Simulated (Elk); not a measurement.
## Doping LuH2 through the nuclear charge of Lu

The nuclei carry fractional charges, and the cell as many electrons: an alchemical model of alloying.

The cell is held:

```
cell (Å)
  0.0000 2.5165 2.5165
  2.5165 0.0000 2.5165
  2.5165 2.5165 0.0000
atom  nuclear charge  fractional position
  1  71.00  0.0000 0.0000 0.0000
  2  1.00  0.2500 0.2500 0.2500
  3  1.00  0.7500 0.7500 0.7500
```

The cell is entry 9009021 of the Crystallography Open Database, unrelaxed.

All numbers are PBEsol results (scalar-relativistic) from Elk 11.2.3 (with local patches), with a Γ-centred 11×11×11 k mesh, Fermi–Dirac smearing of 0.054 eV, R·Kmax = 7.5, lmax = 8, sphere radii Lu 2.60, H 1.30 bohr, no spin polarisation. Methods: all-electron APW+lo with Dirac cores.

Spin–orbit coupling is left out of the bands (the Dirac cores keep it), which matters for the heavy atoms. Elk's basis wasn't converged run by run.

Atom 1 changes charge, and the electrons follow. A fractional atom takes the basis of the next heavier element. N(EF) comes from the interpolated density of states, gaps from the mesh and a band path.

```json
{"charges": "70.80 (Yb–Lu)", "gap (eV)": "0.00", "N(EF), interpolated DOS (states/eV/atom)": "0.21", "sphere electrons − Z, atom 1": "-1.997", "interstitial electrons": "2.519"}
{"charges": "70.90 (Yb–Lu)", "gap (eV)": "0.00", "N(EF), interpolated DOS (states/eV/atom)": "0.21", "sphere electrons − Z, atom 1": "-2.028", "interstitial electrons": "2.553"}
{"charges": "71.00 (Lu)", "gap (eV)": "0.00", "N(EF), interpolated DOS (states/eV/atom)": "0.21", "sphere electrons − Z, atom 1": "?", "interstitial electrons": "2.586"}
{"charges": "71.40 (Lu–Hf)", "gap (eV)": "0.00", "N(EF), interpolated DOS (states/eV/atom)": "0.20", "sphere electrons − Z, atom 1": "-2.159", "interstitial electrons": "2.707"}
{"charges": "host + 0.40 e on a uniform background", "gap (eV)": "0.00", "N(EF), interpolated DOS (states/eV/atom)": "0.18", "sphere electrons − Z, atom 1": "?", "interstitial electrons": "2.810"}
```

Problem. Fill in "sphere electrons − Z, atom 1" for the row "host + 0.40 e on a uniform background".

Solution. -1.902.

Problem. Give the missing entry: row "71.00 (Lu)", column "sphere electrons − Z, atom 1".

Solution. -2.057.

Run times: 5 timed runs behind this (inputs of 3 atoms) needed 57 to 60 s of wall time each (median 58 s), on one thread of Arm Neoverse V2. Launch command: `OMP_NUM_THREADS=1 elk`. The machines were shared with other jobs.
